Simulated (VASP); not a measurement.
# AlP (P6_3mc) in VASP: further runs

The runs below take AlP through single point, relaxation of cell and atoms, with PBE.

Program: VASP 6.6.1. These are calculated values, not measurements. Logs are shortened: lines on timing, memory, paths and dates and some standing lists are left out, and cuts for length are marked.

### Step 1. The crystal as given

The structure is hexagonal, space group P6_3mc (No. 186). The conventional cell has a = 3.888 Å, b = 3.888 Å, c = 6.381 Å, α = 90.00°, β = 90.00°, γ = 120.00°. Around Al (site symmetry 3m) lie 4 P at 2.38 to 2.39 Å. P (site symmetry 3m) is surrounded by 4 Al at 2.38 to 2.39 Å.

Measurements of this composition are mostly on another form, of space group No. 216.

### Step 2. Single point, PBE

INCAR reads:

```
SYSTEM = AlP
PREC = Accurate
ENCUT = 520
EDIFF = 1E-7
ISMEAR = 0
SIGMA = 0.05
LREAL = .False.
LASPH = .True.
NELM = 80
ALGO = Fast
ISIF = 2
LWAVE = .False.
LCHARG = .True.
GGA = PE
LELF = .True.
LVHAR = .True.
NBANDS = 16
```

KPOINTS reads:

```
Automatic mesh
0
Gamma
  9 9 4
  0 0 0
```

POSCAR reads:

```
AlP
1.0
    3.8876749364      0.0000000000      0.0000000000
   -1.9438374682      3.3668252565      0.0000000000
    0.0000000000      0.0000000000      6.3807247977
Al P
2 2
Direct
    0.3333333333      0.6666666667      0.0000436917
    0.6666666667      0.3333333333      0.5000436917
    0.3333333333      0.6666666667      0.3749563083
    0.6666666667      0.3333333333      0.8749563083
```

Potentials or basis: VASP PAW PBE potentials, release 64 (Al, P).

The run is started by

```bash
$ cat potpaw_PBE.64/Al/POTCAR potpaw_PBE.64/P/POTCAR > POTCAR
$ mpirun -np 1 vasp_std > vasp.out
```

OUTCAR:

```text
SYSTEM = AlP
   PREC = Accurate
   ENCUT = 520
   EDIFF = 1E-7
   ISMEAR = 0
   LREAL = .False.
   LASPH = .True.
   NELM = 80
   ISIF = 2
   GGA = PE

 ion  position               nearest neighbor table
   1  0.333  0.667  0.000-   4 2.38   4 2.38   4 2.38   3 2.39
   2  0.667  0.333  0.500-   3 2.38   3 2.38   3 2.38   4 2.39
   3  0.333  0.667  0.375-   2 2.38   2 2.38   2 2.38   1 2.39
   4  0.667  0.333  0.875-   1 2.38   1 2.38   1 2.38   2 2.39

  LATTYP: Found a hexagonal cell.
 ALAT       =     3.8876749364
 C/A-ratio  =     1.6412701427

  Lattice vectors:

 A1 = (   3.8876749364,   0.0000000000,   0.0000000000)
 A2 = (  -1.9438374682,   3.3668252565,   0.0000000000)
 A3 = (   0.0000000000,   0.0000000000,   6.3807247977)

Analysis of symmetry for initial positions (statically):
=====================================================================
 Subroutine PRICEL returns:
 Original cell was already a primitive cell.

 Routine SETGRP: Setting up the symmetry group for a
 hexagonal supercell.

 Subroutine GETGRP returns: Found 12 space group operations
 (whereof  6 operations were pure point group operations)
 out of a pool of 24 trial point group operations.

The static configuration has the point symmetry C_3v.
 The point group associated with its full space group is C_6v.

Analysis of symmetry for dynamics (positions and initial velocities):
=====================================================================
 Subroutine PRICEL returns:
 Original cell was already a primitive cell.

 Routine SETGRP: Setting up the symmetry group for a
 hexagonal supercell.

 Subroutine GETGRP returns: Found 12 space group operations
 (whereof  6 operations were pure point group operations)
 out of a pool of 24 trial point group operations.

The dynamic configuration has the point symmetry C_3v.
 The point group associated with its full space group is C_6v.

 Subroutine INISYM returns: Found 12 space group operations
 (whereof  6 operations are pure point group operations),
 and found     1 'primitive' translations

----------------------------------------------------------------------------------------

                                     Primitive cell

  volume of cell :      83.5181

  direct lattice vectors                    reciprocal lattice vectors
     3.887674936  0.000000000  0.000000000     0.257223152  0.148507856  0.000000000
    -1.943837468  3.366825256  0.000000000     0.000000000  0.297015712  0.000000000
     0.000000000  0.000000000  6.380724798     0.000000000  0.000000000  0.156722008

  length of vectors
     3.887674936  3.887674936  6.380724798     0.297015712  0.297015712  0.156722008

  position of ions in fractional coordinates (direct lattice)
     0.333333333  0.666666667  0.000043692
     0.666666667  0.333333333  0.500043692
     0.333333333  0.666666667  0.374956308
     0.666666667  0.333333333  0.874956308

  ion indices of the primitive-cell ions
   primitive index   ion index
                 1           1
                 2           2
                 3           3
                 4           4

----------------------------------------------------------------------------------------

 KPOINTS: Automatic mesh

Automatic generation of k-mesh.
 Grid dimensions read from file:
 generate k-points for:    9    9    4

 Generating k-lattice:

  Cartesian coordinates                     Fractional coordinates (reciprocal lattice)
     0.028580350  0.016500873  0.000000000     0.111111111  0.000000000  0.000000000
     0.000000000  0.033001746  0.000000000     0.000000000  0.111111111  0.000000000
     0.000000000  0.000000000  0.039180502     0.000000000  0.000000000  0.250000000

  Length of vectors
     0.033001746  0.033001746  0.039180502

  Shift w.r.t. Gamma in fractional coordinates (k-lattice)
     0.000000000  0.000000000  0.000000000

 Subroutine IBZKPT returns following result:
 ===========================================

 Found     36 irreducible k-points:

 Following reciprocal coordinates:
            Coordinates               Weight
  0.000000  0.000000  0.000000      1.000000
  0.111111  0.000000  0.000000      6.000000
  0.222222  0.000000  0.000000      6.000000
  0.333333  0.000000  0.000000      6.000000
  0.444444  0.000000  0.000000      6.000000
  0.111111  0.111111  0.000000      6.000000
[... 16 lines left out ...]
  0.333333  0.222222  0.250000     24.000000
  0.333333  0.333333  0.250000      4.000000
 [... further k-points ...]
   k-points           NKPTS =     36   k-points in BZ     NKDIM =     36   number of bands    NBANDS=     16
   number of dos      NEDOS =    301   number of ions     NIONS =      4
   total plane-waves  NPLWV =  43200
   dimension x,y,z NGX =    30 NGY =   30 NGZ =   48
   dimension x,y,z NGXF=    60 NGYF=   60 NGZF=   96
   ions per type =               2   2
   NGX,Y,Z   is equivalent  to a cutoff of  12.83, 12.83, 12.51 a.u.
   NGXF,Y,Z  is equivalent  to a cutoff of  25.66, 25.66, 25.01 a.u.
 SYSTEM =  AlP
   PREC   = accura    normal or accurate (medium, high low for compatibility)
   ISTART =      0    job   : 0-new  1-cont  2-samecut
   ICHARG =      2    charge: 1-file 2-atom 10-const
   ISPIN  =      1    spin polarized calculation?
   LNONCOLLINEAR =      F non collinear calculations
   LSORBIT =      F    spin-orbit coupling
   LASPH  =      T    aspherical Exc in radial PAW
   ENCUT  =  520.0 eV  38.22 Ry    6.18 a.u.   7.23  7.23 11.86*2*pi/ulx,y,z
   NELM   =     80;   NELMIN=  2; NELMDL= -5     # of ELM steps
   EDIFF  = 0.1E-06   stopping-criterion for ELM
   LREAL  =      F    real-space projection
   EDIFFG = 0.1E-05   stopping-criterion for IOM
   NSW    =      0    number of steps for IOM
   IBRION =     -1    ionic relax: 0-MD 1-quasi-New 2-CG
   NFREE  =      0    steps in history (QN), initial steepest desc. (CG)
   ISIF   =      2    stress and relaxation
   ISYM   =      2    0-nonsym 1-usesym 2-fastsym
   POTIM  = 0.5000    time-step for ionic-motion
   TEBEG  =    0.0;   TEEND  =   0.0 temperature during run
   PSTRESS=    0.0 pullay stress
   NELECT =      16.0000    total number of electrons
   NUPDOWN=      -1.0000    fix difference up-down
   EMIN   =  10.00;   EMAX   =-10.00  energy-range for DOS
   EFERMI =   0.00;   METHOD = LEGACY
   ISMEAR =     0;   SIGMA  =   0.05  broadening in eV -4-tet -1-fermi 0-gaus
   EFERMI_NEDOS =   21; number of points for ismear=-14 and -15
   IALGO  =     68    algorithm
   IMIX   =      4    mixing-type and parameters
     AMIX     =   0.40;   BMIX     =  1.00
     AMIX_MAG =   1.60;   BMIX_MAG =  1.00
  volume/ion in A,a.u.               =      20.88       140.90
  Fermi-wavevector in a.u.,A,eV,Ry     =   0.943745  1.783419 12.118091  0.890655
  Thomas-Fermi vector in A             =   2.071482
   LORBIT       =      0    0 simple, 1 ext, 2 COOP (PROOUT), +10 PAW based schemes
   GGA     = PE    functional components
   LHFCALC =     F    Hartree Fock is set to
   AEXX    =    0.0000 exact exchange contribution
   IVDW    =     0    specifies the selected vdW correction
   LEPSILON=     F    determine dielectric tensor
   LRPA    =     F    only Hartree local field effects (RPA)
 non-spin polarized calculation
 RMM-DIIS sequential band-by-band and
 Gauss-broadening in eV      SIGMA  =   0.05
  energy-cutoff  :      520.00
  volume of cell :       83.52
 maximum number of plane-waves:      2268
 NGX is ok and might be reduce to    30
   NGX = 15   NGY = 15   NGZ = 23

 number of electron      15.9999998 magnetization

 Free energy of the ion-electron system (eV)
  ---------------------------------------------------
  ext. energy  EPLUGINS =         0.00000000
  ---------------------------------------------------
  free energy    TOTEN  =       -20.73967628 eV

  energy without entropy =      -20.73967628  energy(sigma->0) =      -20.73967628

 E-fermi :   4.6922     XC(G=0):  -9.1015

 val. band max:        4.4441337626   @ k =   0.0000   0.0000   0.0000
 cond. band min:       6.4420207948   @ k =   0.4444   0.0000   0.0000
 fundamental gap:      1.9978870322
 Fermi energy:         4.6922014877

 k-point     1 :       0.0000    0.0000    0.0000
  band No.  band energies     occupation
      1      -7.0242      2.00000
      2      -5.4042      2.00000
      3      -1.0788      2.00000
      4       3.5326      2.00000
      5       3.5326      2.00000
      6       4.3353      2.00000
[... 8 lines left out ...]
     15      10.2036      0.00000
     16      11.6291      0.00000

 k-point     2 :       0.1111    0.0000    0.0000
  band No.  band energies     occupation
      1      -6.9062      2.00000
      2      -5.3160      2.00000
      3      -0.9764      2.00000
      4       2.7241      2.00000
      5       3.3227      2.00000
      6       3.6848      2.00000
[... 8 lines left out ...]
     15      10.6402      0.00000
     16      10.8718      0.00000

 k-point     3 :       0.2222    0.0000    0.0000
  band No.  band energies     occupation
      1      -6.5662      2.00000
      2      -5.0835      2.00000
      3      -0.7155      2.00000
      4       1.4168      2.00000
      5       2.3319      2.00000
      6       2.9045      2.00000
[... 8 lines left out ...]
     15      11.3864      0.00000
     16      11.4537      0.00000

 k-point     4 :       0.3333    0.0000    0.0000
  band No.  band energies     occupation
      1      -6.0589      2.00000
      2      -4.8276      2.00000
      3      -0.5992      2.00000
      4       0.6413      2.00000
      5       1.0799      2.00000
      6       2.5356      2.00000
[... 8 lines left out ...]
     15      11.8797      0.00000
     16      12.7251      0.00000

 k-point     5 :       0.4444    0.0000    0.0000
  band No.  band energies     occupation
      1      -5.5538      2.00000
      2      -4.7569      2.00000
      3      -0.8335      2.00000
      4       0.1322      2.00000
      5       0.9182      2.00000
      6       2.3313      2.00000
[... 8 lines left out ...]
     15      12.0066      0.00000
     16      13.6635      0.00000

 k-point     6 :       0.1111    0.1111    0.0000
  band No.  band energies     occupation
      1      -6.6769      2.00000
      2      -5.1549      2.00000
      3      -0.7913      2.00000
      4       1.8553      2.00000
      5       2.5287      2.00000
      6       3.0958      2.00000
[... 8 lines left out ...]
     15      10.4277      0.00000
     16      11.1058      0.00000
[... 267 lines left out ...]
 k-point    21 :       0.4444    0.1111    0.2500
  band No.  band energies     occupation
      1      -5.2896      2.00000
      2      -4.8478      2.00000
      3      -0.9487      2.00000
      4      -0.3921      2.00000
      5       1.5535      2.00000
      6       2.1731      2.00000
[... 8 lines left out ...]
     15      12.8118      0.00000
     16      13.8726      0.00000

 k-point    22 :       0.2222    0.2222    0.2500
  band No.  band energies     occupation
      1      -5.6505      2.00000
      2      -4.9181      2.00000
      3      -0.5450      2.00000
      4       0.2850      2.00000
      5       1.5738      2.00000
      6       1.6373      2.00000
[... 8 lines left out ...]
     15      10.9129      0.00000
     16      12.3464      0.00000

 k-point    23 :       0.3333    0.2222    0.2500
  band No.  band energies     occupation
      1      -5.2138      2.00000
      2      -4.8192      2.00000
      3      -0.7199      2.00000
      4      -0.2678      2.00000
      5       1.0228      2.00000
      6       2.0373      2.00000
[... 8 lines left out ...]
     15      12.3509      0.00000
     16      12.6237      0.00000

 k-point    24 :       0.3333    0.3333    0.2500
  band No.  band energies     occupation
      1      -4.9197      2.00000
      2      -4.9197      2.00000
      3      -0.4886      2.00000
      4      -0.4886      2.00000
      5       0.6085      2.00000
      6       1.7123      2.00000
[... 8 lines left out ...]
     15      12.3593      0.00000
     16      12.5810      0.00000

 [... further k-points ...]

------------------------ aborting loop because EDIFF is reached ----------------------------------------

  FORCE on cell =-STRESS in cart. coord.  units (eV):
  Direction    XX          YY          ZZ          XY          YZ          ZX
  --------------------------------------------------------------------------------------
  -------------------------------------------------------------------------------------
  Total       -0.0399079     -0.0399079     -0.0354583      0.0000000      0.0000000      0.0000000
  in kB       -0.7655767     -0.7655767     -0.6802172      0.0000000      0.0000000      0.0000000
  external PRESSURE =      -0.7371235 kB  Pullay stress =       0.0000000 kB

 VOLUME and BASIS-vectors are now :
 -----------------------------------------------------------------------------
  energy-cutoff  :      520.00
  volume of cell :       83.52
      direct lattice vectors                 reciprocal lattice vectors
     3.887674936  0.000000000  0.000000000     0.257223152  0.148507856  0.000000000
    -1.943837468  3.366825256  0.000000000     0.000000000  0.297015712  0.000000000
     0.000000000  0.000000000  6.380724798     0.000000000  0.000000000  0.156722008

 POSITION                                       TOTAL-FORCE (eV/Angst)
 -----------------------------------------------------------------------------------
     -0.00000      2.24455      0.00028         0.000000      0.000000      0.000299
      1.94384      1.12228      3.19064        -0.000000      0.000000      0.000299
     -0.00000      2.24455      2.39249        -0.000000      0.000000     -0.000299
      1.94384      1.12228      5.58286         0.000000     -0.000000     -0.000299
 -----------------------------------------------------------------------------------
    total drift:                               -0.000000     -0.000000      0.000061

  FREE ENERGIE OF THE ION-ELECTRON SYSTEM (eV)
  ---------------------------------------------------
  free  energy   TOTEN  =       -20.7396762751 eV

  energy  without entropy=      -20.7396762751  energy(sigma->0) =      -20.73967628
```

It took 36 s on 1 thread of AMD EPYC 9R45 (Zen 5), shared host; peak memory 0.17 GiB.

Results:

| Property | Result |
| --- | --- |
| Free energy | -20.7397 eV |
| Pressure | -0.1 GPa |
| Band gap on the k mesh | 2.00 eV, indirect (least direct gap 2.35 eV) |

Levels at points of the mesh, in eV from the valence-band top:
```
           k point  band 5  band 6  band 7  band 8  band 9  band 10  band 11  band 12
(0.00, 0.00, 0.00)   -0.91   -0.11    0.00    0.00    2.35     3.11     4.22     4.22
(0.00, 0.00, 0.50)   -0.50   -0.50   -0.50   -0.50    3.16     3.16     4.74     4.74
```

Caveat: an odd mesh through Γ misses points on the zone boundary, where band edges often lie.

(Continued in part 2 of 2.)
